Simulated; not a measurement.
**YOF: moving F off its site**

YOF, R-3m, a = 3.820 Å, c = 19.109 Å. The structure is a COD entry; whether it is the stable form wasn't checked. The program: PBE, PAW, 420 eV, Γ-centred 6×6×6 mesh on 6 atoms, Gaussian smearing 0.05 eV; no spin polarisation.

```
Y O F
1.0
     1.90975    1.10260    6.36963
    -1.90975    1.10260    6.36963
     0.00000   -2.20519    6.36963
Y O F
2 2 2
Direct
  0.24083 0.24083 0.24083
  0.75917 0.75917 0.75917
  0.12181 0.12181 0.12181
  0.87819 0.87819 0.87819
  0.37007 0.37007 0.37007
  0.62993 0.62993 0.62993
```

Atom 5 (F) moves by x along the unit vector (-0.780, -0.450, 0.435), with its periodic images; all else is held. y is the free energy of the cell over the start, F the force along the path summed over the moved atoms.

| x (Å) | y (meV) | F (eV/Å) |
| --- | --- | --- |
| -0.2000 | ? | ? |
| -0.1333 | 41.1 | 0.59 |
| -0.0667 | 10.7 | 0.31 |
| 0.0000 | 0.0 | 0.00 |
| 0.0333 | 2.9 | -0.18 |
| 0.0667 | 11.9 | -0.36 |
| 0.1000 | 27.4 | -0.57 |
| 0.1333 | 50.0 | -0.79 |
| 0.1667 | 80.6 | -1.04 |
| 0.2000 | 119.7 | -1.31 |

Fit y = c2 x² + c3 x³ + c4 x⁴ to the energies of the other rows, give the force constant, and predict energy and force of the missing row.

Least squares on the rows shown. y = 2524 x² + 1885 x³ + 2274 x⁴. The force constant is 2 c2 = 5.05 eV/Å² (for all images moving together, not for a lone atom). The force −dy/dx at the missing row is 0.86 eV/Å (computed 0.84). At x = -0.2000 the fit asked for gives 89.5 meV. The run gave 88.9 meV, so the fit is 0.6 meV too high, a small miss on the scale of the series. The form still works here, 20 % of the fitted range beyond its end.

Cost: 10 runs of about 0.53 core-minutes in all, on AMD EPYC 9R45 (Zen 5) (shared hosts).